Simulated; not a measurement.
## How far is PAW off for La₃In?

```
La In
1.0
     5.08540    0.00000    0.00000
     0.00000    5.08540    0.00000
     0.00000    0.00000    5.08540
La In
3 1
Direct
  0.00000 0.50000 0.50000
  0.50000 0.00000 0.50000
  0.50000 0.50000 0.00000
  0.00000 0.00000 0.00000
```

Atoms are numbered in the order listed.

The cell is COD entry 1538828, as deposited and not checked against the literature; nothing was relaxed.

No spin–orbit coupling, which matters for the heavy atoms here.

All numbers are computed: DFT, PBE, PAW with the program's default frozen-core files, scalar-relativistic; DFT, PBE, all-electron PAW with datasets made for the crystal, scalar-relativistic; DFT, PBE, all-electron LAPW, scalar-relativistic.

For PAW: a Γ-centred 7×7×7 k mesh, Fermi–Dirac smearing of 0.05 eV, cutoff 420 eV, no spin polarisation. The crystal-made all-electron datasets (AE datasets) take a cutoff of 260 eV at this cell. LAPW targets a basis error of 1 meV/atom. The runs share mesh, smearing and spin set-up. Plane-wave (PAW) pressures include the program's estimate of the Pulay term.

Stress and pressure are positive in compression.

No spin–orbit coupling: at heavy atoms the gradients can be off by tens of per cent for that reason.

In a metal, gradients converge slowly with the k mesh: the values move by tens of per cent from one mesh to another, at times in sign, so only the comparison on one mesh counts.

Levels count from the Fermi level.

```json
{"quantity": "pressure (GPa)", "PAW": "-0.16", "AE datasets": "-0.13", "LAPW": "-0.13"}
{"quantity": "highest filled level at X (eV)", "PAW": "-0.547", "AE datasets": "-0.548", "LAPW": "-0.548"}
{"quantity": "lowest empty level at X (eV)", "PAW": "0.595", "AE datasets": "0.596", "LAPW": "0.596"}
{"quantity": "highest filled level at Γ (eV)", "PAW": "-0.843", "AE datasets": "-0.845", "LAPW": "-0.845"}
{"quantity": "lowest empty level at Γ (eV)", "PAW": "0.787", "AE datasets": "0.794", "LAPW": "0.794"}
{"quantity": "highest filled level at R (eV)", "PAW": "-1.102", "AE datasets": "-1.103", "LAPW": "-1.103"}
{"quantity": "lowest empty level at R (eV)", "PAW": "0.254", "AE datasets": "0.256", "LAPW": "0.256"}
{"quantity": "largest principal field gradient Vzz at La1 (10²¹ V/m²)", "PAW": "12.86", "AE datasets": "12.84", "LAPW": "–"}
```

PAW's pressure differs from the LAPW value by -0.03 GPa. Datasets made for the crystal and LAPW share parts of one code, so their agreement isn't an independent check.

Time and hardware: 3 timed runs behind this (inputs of 4 atoms) needed 30 to 69 s of wall time each, on one thread of Arm Neoverse V1. Launch command: `dft run input.yaml --threads 1 --pin off --max-ram 4096MiB --backend cpu --events-out ev --progress --plain --runs-dir out`. The hosts were shared, so the times are rough. The program was a development build.
